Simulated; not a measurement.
# BaPd2As2 (P4/mmm): equation of state, part 2 of 4

Aim: the bulk modulus of BaPd2As2 (P4/mmm) from energies at several volumes around the relaxed one, with shape and atoms relaxed at each.

DFT PBE, scalar-relativistic, plane waves, PAW. The steps go on from the part before.

### Step 3. Volume × 1.020

Contents of input.yaml:

```yaml
crystal:
  lattice:
    - [4.43796718, 0.0, 0.0]
    - [0.0, 4.43796718, 0.0]
    - [0.0, 0.0, 5.8560708856]
  atoms:
    - { symbol: Ba, position: [0.0, 0.0, 0.0] }
    - { symbol: As, position: [0.5, 0.5, 0.7297229766] }
    - { symbol: As, position: [0.5, 0.5, 0.2702770234] }
    - { symbol: Pd, position: [0.5, 0.0, 0.5] }
    - { symbol: Pd, position: [0.0, 0.5, 0.5] }
basis:
  ecutwfc: 420
  ecutrho_ratio: 4
kpoints:
  mp_grid: { grid: [10, 10, 8] }
hamiltonian:
  xc: pbe
scf:
  occupations: { method: gaussian, width: 0.05 }
output:
  forces: true
  stress: true
  eigenvalues: true
relax:
  f_tol: 0.01
  max_steps: 40
  cell: { stress_tol: 0.1, fix: [volume] }
```

Run with:

```console
$ dft run input.yaml --threads 2 --pin off --max-ram 5120MiB --backend cpu --events-out ev --progress --plain --runs-dir out
```

Log:

```text
Warning: RAYON_NUM_THREADS=2 ignored (pool sized by the plan → 2); use --threads N
Engine: dft, aarch64-unknown-linux-gnu
Pseudopotentials: kind: paw
Pseudopotential: Ba, paw, valence charge 10, recommended cutoff 420 eV (normal), Ba.paw
Pseudopotential: As, paw, valence charge 15, recommended cutoff 420 eV (normal), As.paw
Pseudopotential: Pd, paw, valence charge 18, recommended cutoff 420 eV (normal), Pd.paw
Functional definition: PBE
  parameter kappa = 0.804
  parameter beta = 0.06672455060314922
  exchange = pbe_x(kappa = kappa, mu = beta*pi^2/3)
  correlation = pbe_c(beta = beta)
Crystal: 5 atoms, lattice volume = 115.339 Å³
Basis set: ecut = 420 eV, 2283 PW (Γ), exchange–correlation on 60×60×80 points (8 copies of the dense FFT grid, shifted against one another)
Bands: 46, of which v1, the nominal top of the filled ones, is band 38 counted from 1 (37 counted from 0)
Symmetry: 16 space group operations
Space group: P4/mmm (ITA 123), of the structure as read, at distance tolerance 4.9e-5 Å
k-points: 105 of 800
Non-local potential: Ba, projectors of the file, l = 0: 3, l = 1: 2, l = 2: 2, l = 3: 2
Non-local potential: As, projectors of the file, l = 0: 2, l = 1: 2, l = 2: 3, l = 3: 1
Non-local potential: Pd, projectors of the file, l = 0: 2, l = 1: 2, l = 2: 2, l = 3: 1
PAW form: soft (Blöchl's): semilocal exchange-correlation on the pseudo side does not see the compensation charge
PAW one-centre angular grid: Ba, 194 points (default); XC on 64 Gauss nodes
PAW one-centre angular grid: As, 590 points (default); XC on 64 Gauss nodes
PAW one-centre angular grid: Pd, 590 points (default); XC on 64 Gauss nodes
Initial density: superposition of atomic densities (neutral atoms: chi_scale 0, normalization atom), corrected by the library's trained network
Initial wavefunctions: pseudopotential atomic-orbital guess
Functional: x = pbe(κ = 0.804, μ = 0.2195149727645171), c = pbe(β = 0.06672455060314922)
SCF iter   1: F=—  HF=-29611.353934 eV  |F-HF|=—  |Δ(HF+E_count)|=         —  Δρ=6.48e-3  dr2=7.45e-2  ethr=1.77e-3  ⟨swp⟩=7.7  Hψ=19984  notcnv=0  defer=63
preconditioner: auto → Resta (q_TF=auto, 2.545 Å⁻¹)  ε∞=7.2  [insulator: Δε(μ)=0.085 eV  Ē_g=8.560 eV  σ=0.050 eV  W_gap=0.68  n_scr=28 (ndim 8)  ℏωp=21.3 eV  f_vac=0.006  D(μ)=1.23/eV (n_scr^D=2)  ε∞_Penn≈7.2]
SCF iter   2: F=—  HF=-29611.345939 eV  |F-HF|=—  |Δ(HF+E_count)|=   8.00e-3  Δρ=2.89e-3  dr2=1.14e-2  ethr=9.80e-5  ⟨swp⟩=2.0  Hψ=7853  notcnv=0  defer=252
SCF iter   3: F=—  HF=-29611.343336 eV  |F-HF|=—  |Δ(HF+E_count)|=   2.60e-3  Δρ=7.41e-4  dr2=1.68e-3  ethr=1.50e-5  ⟨swp⟩=2.0  Hψ=7982  notcnv=0  defer=252
SCF iter   4: F=—  HF=-29611.343011 eV  |F-HF|=—  |Δ(HF+E_count)|=   3.25e-4  Δρ=2.19e-4  dr2=1.56e-4  ethr=2.21e-6  ⟨swp⟩=2.1  Hψ=6090  notcnv=0  defer=252
SCF iter   5: F=—  HF=-29611.342976 eV  |F-HF|=—  |Δ(HF+E_count)|=   3.43e-5  Δρ=6.72e-5  dr2=7.49e-6  ethr=2.05e-7  ⟨swp⟩=2.0  Hψ=8310  notcnv=0  defer=252
SCF iter   6: F=—  HF=-29611.342944 eV  |F-HF|=—  |Δ(HF+E_count)|=   3.25e-5  Δρ=3.52e-5  dr2=1.81e-6  ethr=9.86e-9  ⟨swp⟩=2.0  Hψ=7982  notcnv=0  defer=252
SCF iter   7: F=—  HF=-29611.342944 eV  |F-HF|=—  |Δ(HF+E_count)|=   8.48e-9  Δρ=9.95e-6  dr2=1.75e-7  ethr=2.38e-9  ⟨swp⟩=2.1  Hψ=7986  notcnv=0  defer=252
SCF iter   8: F=-29611.342944 eV  HF=-29611.342944 eV  |F-HF|=2.32e-9  |Δ(HF+E_count)|=   2.75e-8  Δρ=2.22e-6  dr2=8.34e-9  ethr=1.32e-10  ⟨swp⟩=10.6  Hψ=23187  notcnv=0
SCF 1 converged in 8 iterations: F = -29611.342944 eV  dr2 = 8.34e-9
relax step   1: F+E_penalty+E_count = -29611.34294383 eV  Δ(F+E_penalty+E_count) = +0.000e0 eV  max|allowed force component| = 1.710e-1 eV/Å  Δτ_max = 0.0000 Å  P = -1.524 GPa  Ω = 115.339 Å³  fix = [volume]  reactions: volume -1.524 GPa  (8 SCF iters, dr2 threshold 1.00e-7 eV, accepted)
Initial density: handed on by an earlier stage of this run
Initial wavefunctions: those handed on with the density
iter 1 solved again at ethr=7.04e-7 eV; its pass at ethr=3.10e-3 eV (dr2=5.35e-4 eV) is discarded
SCF iter   1: F=—  HF=-29611.345896 eV  |F-HF|=—  |Δ(HF+E_count)|=         —  Δρ=8.56e-4  dr2=4.65e-4  ethr=7.04e-7  ⟨swp⟩=2.1  Hψ=22136  notcnv=0
preconditioner: auto → Resta (q_TF=auto, 2.545 Å⁻¹)  ε∞=7.2  [insulator: Δε(μ)=0.066 eV  Ē_g=8.535 eV  σ=0.050 eV  W_gap=0.62  n_scr=28 (ndim 8)  ℏωp=21.3 eV  f_vac=0.006  D(μ)=1.22/eV (n_scr^D=2)  ε∞_Penn≈7.2]
SCF iter   2: F=—  HF=-29611.345814 eV  |F-HF|=—  |Δ(HF+E_count)|=   8.27e-5  Δρ=4.68e-4  dr2=1.50e-4  ethr=6.12e-7  ⟨swp⟩=1.6  Hψ=5221  notcnv=0
SCF iter   3: F=—  HF=-29611.345789 eV  |F-HF|=—  |Δ(HF+E_count)|=   2.44e-5  Δρ=6.00e-5  dr2=7.44e-6  ethr=1.98e-7  ⟨swp⟩=2.0  Hψ=8527  notcnv=0
SCF iter   4: F=—  HF=-29611.345785 eV  |F-HF|=—  |Δ(HF+E_count)|=   3.82e-6  Δρ=2.68e-5  dr2=1.44e-6  ethr=9.79e-9  ⟨swp⟩=2.0  Hψ=8110  notcnv=0
iter 5 did not close the SCF: its close was put off for the readings that it lacked (scf_convergence_deferred on its scf_iter line)
SCF iter   5: F=-29611.345785 eV  HF=-29611.345785 eV  |F-HF|=5.40e-8  |Δ(HF+E_count)|=   1.36e-7  Δρ=7.27e-6  dr2=1.18e-7  ethr=1.89e-9  ⟨swp⟩=2.1  Hψ=7608  notcnv=0
SCF iter   6: F=-29611.345785 eV  HF=-29611.345785 eV  |F-HF|=3.75e-9  |Δ(HF+E_count)|=   2.22e-9  Δρ=2.66e-6  dr2=1.03e-8  ethr=1.56e-10  ⟨swp⟩=3.6  Hψ=17732  notcnv=0
SCF 2 converged in 6 iterations: F = -29611.345785 eV  dr2 = 1.03e-8
relax step   2: F+E_penalty+E_count = -29611.34578523 eV  Δ(F+E_penalty+E_count) = -2.841e-3 eV  max|allowed force component| = 8.703e-3 eV/Å  Δτ_max = 0.0172 Å  P = -1.114 GPa  Ω = 115.339 Å³  energy of the carried Pulay correction = -1.046e-17 eV  fix = [volume]  reactions: volume -1.114 GPa  (6 SCF iters, dr2 threshold 5.00e-7 eV, accepted)
Initial wavefunctions: pseudopotential atomic-orbital guess (no wavefunctions were taken with the density)
iter 1 solved again at ethr=3.02e-6 eV; its pass at ethr=3.10e-3 eV (dr2=2.29e-3 eV) is discarded
SCF iter   1: F=—  HF=-29611.345807 eV  |F-HF|=—  |Δ(HF+E_count)|=         —  Δρ=3.28e-5  dr2=4.08e-8  ethr=3.02e-6  ⟨swp⟩=2.7  Hψ=31220  notcnv=0
eigensolver tolerance schedule: the retry pair's looser diagonalisation over-reported the residual by 56244.39 of it (diagonalisation noise at an unbounded share of the residual, at the tolerance the schedule requests for it); recorded, not acted on — ethr = c·dr2/N_el stays at c = 1.0e-1
preconditioner: auto → Resta (q_TF=auto, 2.545 Å⁻¹)  ε∞=7.2  [insulator: Δε(μ)=0.071 eV  Ē_g=8.533 eV  σ=0.050 eV  W_gap=0.64  n_scr=28 (ndim 8)  ℏωp=21.3 eV  f_vac=0.006  D(μ)=1.22/eV (n_scr^D=2)  ε∞_Penn≈7.2]
SCF iter   2: F=—  HF=-29611.345792 eV  |F-HF|=—  |Δ(HF+E_count)|=   1.40e-5  Δρ=1.66e-5  dr2=1.08e-8  ethr=5.37e-11  ⟨swp⟩=4.0  Hψ=12546  notcnv=0
SCF iter   3: F=—  HF=-29611.345796 eV  |F-HF|=—  |Δ(HF+E_count)|=   3.31e-6  Δρ=2.21e-6  dr2=9.36e-10  ethr=1.42e-11  ⟨swp⟩=2.0  Hψ=6645  notcnv=0
SCF iter   4: F=—  HF=-29611.345796 eV  |F-HF|=—  |Δ(HF+E_count)|=   5.40e-8  Δρ=4.50e-7  dr2=2.07e-10  ethr=1.23e-12  ⟨swp⟩=2.0  Hψ=8351  notcnv=0
iter 5 did not close the SCF: its close was put off for the readings that it lacked (scf_convergence_deferred on its scf_iter line)
SCF iter   5: F=-29611.345796 eV  HF=-29611.345796 eV  |F-HF|=1.46e-11  |Δ(HF+E_count)|=   1.30e-9  Δρ=7.89e-8  dr2=1.17e-11  ethr=1.00e-12  ⟨swp⟩=1.9  Hψ=6276  notcnv=0
SCF iter   6: F=-29611.345796 eV  HF=-29611.345796 eV  |F-HF|=7.28e-12  |Δ(HF+E_count)|=    0.00e0  Δρ=4.72e-8  dr2=1.69e-12  ethr=1.00e-12  ⟨swp⟩=3.1  Hψ=16153  notcnv=0
SCF 3 converged in 6 iterations: F = -29611.345796 eV  dr2 = 1.69e-12
relax step   3: F+E_penalty+E_count = -29611.34579586 eV  Δ(F+E_penalty+E_count) = -1.064e-5 eV  max|allowed force component| = 8.711e-3 eV/Å  Δτ_max = 0.0000 Å  P = -1.114 GPa  Ω = 115.339 Å³  fix = [volume]  reactions: volume -1.114 GPa  stress off target by 4.29e-2 GPa on what of the cell is left free  SCF on the basis re-selected at this cell (its energy is not comparable with the rows above)  (6 SCF iters)
basis re-selected at this cell: Δ(F+E_penalty+E_count) = -1.064e-5 eV, ΔP = -0.000 GPa vs the last step (what re-selecting the basis moved, of the pressure what is left beyond the Pulay correction that the steps carried, after the strain that the cell walked since its last selection, with what the two solves' SCF thresholds leave and, on support functions, any second-order correction that the steps lacked; it is no measure of the basis error at this ecutwfc). This SCF's stress stands 4.29e-2 GPa from its target on what of the cell is left free (relax.cell.stress_tol is 1.00e-1 GPa) and its largest allowed force component is 8.71e-3 eV/Å (relax.f_tol is 1.00e-2 eV/Å): within both
SCF converged after 6 iterations
Free energy (F): -29611.345796 eV
Harris-Foulkes:  -29611.345796 eV  (|F-HF|=7.28e-12)
Internal energy: -29611.344273 eV  (E = F + TS)
E sigma→0 (E₀):  -29611.345034 eV
Entropy (-TS):   -0.001523 eV (-0.305 meV/atom)
Fermi energy:    12.117914 eV
--- Per-component energies (eV) ---
  E_band       = -971.880607
  E_kinetic    = 1404.206673
  E_local      = -10281.297873  (includes V_loc(G=0)·N_el)
  E_nonlocal   = -847.829987
  E_hartree    = 4853.172881
  E_xc         = -664.624904
  E_vxc        = -718.440590  (∫ρ·V_xc dr)
  E_paw        = -16399.315596  (= ΣΔE_a)
  E_vpaw       = -234.864891  (= ΣTr[D̂ρ^β])
  E_aug_tail   = 0.000399  (compensation charges beyond the density's cutoff)
  E_ewald      = -7675.655865
  E_smearing   = -0.001523  (= −TS)
  E_closure    = 0.000000  (closes the sum)
  Σ components = -29611.345796   (vs F -29611.345796, Δ=0.00e0)
--- Forces (eV/Å), atoms counted from 1 ---
  atom   1  Ba    -0.00000000    -0.00000000     0.00000000
  atom   2  As    -0.00000000     0.00000000     0.00871104
  atom   3  As    -0.00000000     0.00000000    -0.00871104
  atom   4  Pd     0.00000000     0.00000000     0.00000000
  atom   5  Pd     0.00000000    -0.00000000     0.00000000
  max |Σ_I F_I| component: 1.73e-18 eV/Å
--- Stress (GPa, compression-positive) ---
       -1.135587       0.000000       0.000000
        0.000000      -1.135587       0.000000
        0.000000       0.000000      -1.071253
  P = ⅓ Tr σ = -1.1141 GPa (-11.141 kbar)
--- Band table (eV; the first three rows and the last of 105) ---
  k-point 0: bands = ["-71.8824", "-71.8766", "-37.8240", "-37.8240", "-37.7312", "-37.7218", "-37.3481", "-37.3481", "-23.4806", "-23.4392", "-23.4392", "-23.4195", "-23.4195", "-23.4135", "-23.3708", "-23.3672", "-23.3659", "-23.3635", "-15.6290", "-0.9185", "-0.7998", "-0.7998", "-0.4961", "3.0204", "6.2515", "7.7999", "7.7999", "8.6818", "8.8590", "9.7696", "9.7949", "9.7949", "10.1754", "10.1754", "10.3387", "10.4818", "11.3250", "13.4288", "14.4438", "14.5042", "14.5042", "16.0438", "16.3496", "16.3569", "16.7903", "17.4520"]
  k-point 1: bands = ["-71.8823", "-71.8766", "-37.8240", "-37.8240", "-37.7312", "-37.7218", "-37.3481", "-37.3481", "-23.4795", "-23.4389", "-23.4389", "-23.4198", "-23.4198", "-23.4146", "-23.3708", "-23.3672", "-23.3658", "-23.3635", "-15.6289", "-0.9856", "-0.8002", "-0.8002", "-0.3850", "2.8259", "6.5187", "7.8062", "7.8062", "8.6827", "8.8974", "9.7871", "9.7871", "9.7995", "10.1957", "10.1957", "10.3917", "10.4836", "11.3250", "13.3499", "14.3274", "14.4142", "14.4142", "15.4336", "16.3364", "16.5542", "16.6401", "17.1806"]
  k-point 2: bands = ["-71.8823", "-71.8766", "-37.8240", "-37.8240", "-37.7312", "-37.7218", "-37.3481", "-37.3481", "-23.4768", "-23.4381", "-23.4381", "-23.4205", "-23.4205", "-23.4173", "-23.3707", "-23.3673", "-23.3658", "-23.3636", "-15.6285", "-1.0909", "-0.8014", "-0.8014", "-0.1565", "2.4056", "7.1299", "7.8212", "7.8212", "8.6849", "8.9892", "9.7808", "9.7808", "9.8757", "10.2303", "10.2303", "10.4894", "10.5680", "11.3250", "13.1527", "13.6958", "14.2390", "14.2390", "14.9289", "16.2268", "16.2883", "16.3634", "16.9334"]
  k-point 104: bands = ["-71.8794", "-71.8794", "-37.8538", "-37.7935", "-37.7263", "-37.7263", "-37.3765", "-37.3227", "-23.4722", "-23.4393", "-23.4393", "-23.4219", "-23.4212", "-23.4212", "-23.3688", "-23.3681", "-23.3655", "-23.3640", "-15.5939", "-1.0723", "-1.0723", "-0.7631", "0.7273", "1.6404", "6.7731", "6.7731", "9.0342", "9.1658", "9.3284", "9.3284", "9.7872", "9.8469", "9.8469", "10.3338", "10.3338", "10.5327", "10.5710", "11.9278", "11.9278", "13.3171", "13.9078", "16.9336", "17.6254", "17.6254", "18.0978", "18.2479"]
--- Relaxed structure (2 steps of the walk, 2 accepted, 1 SCFs on fresh bases) ---
  F+E_penalty+E_count = -29611.34579586 eV   max|allowed force component| = 8.711e-3 eV/Å   (the final SCF, on the basis selected at the relaxed cell)
  cell:  # Å, volume = 115.3386 Å³
    - [4.434058331157999, -4.3897496008172344e-35, 0.0]
    - [-4.3897496008172344e-35, 4.434058331157999, 0.0]
    - [0.0, 0.0, 5.866400287587995]
  atoms:
    - { symbol: Ba, position: [-5.424583672752724e-37, 1.0053823416929744e-87, 1.1849060640590733e-19] }
    - { symbol: As, position: [0.5, 0.5, 0.7267908164680189] }
    - { symbol: As, position: [0.5, 0.5, 0.2732091835319811] }
    - { symbol: Pd, position: [0.5, 0.0, 0.5] }
    - { symbol: Pd, position: [-5.424583672752726e-37, 0.5, 0.5] }
```

Wall time 45 s (2 threads of Arm Neoverse V2, shared host); peak memory 0.69 GiB.

How the relaxation went:

```csv
step,energy from step 1 (meV/atom),largest force component (eV/Å),pressure (GPa),volume (Å³/atom)
1,0.0,0.171,-1.52,23.068
2,-0.6,0.009,-1.11,23.068
3,-0.6,0.009,-1.11,23.068
```

Step 1 is the start. Step 3 repeats the geometry before it on a plane-wave basis chosen anew for the final cell, which leaves the energy as it was.

This gives: volume 23.068 Å³/atom, pressure -1.11 GPa, no gap.

(Part 2 of 4 ends here.)
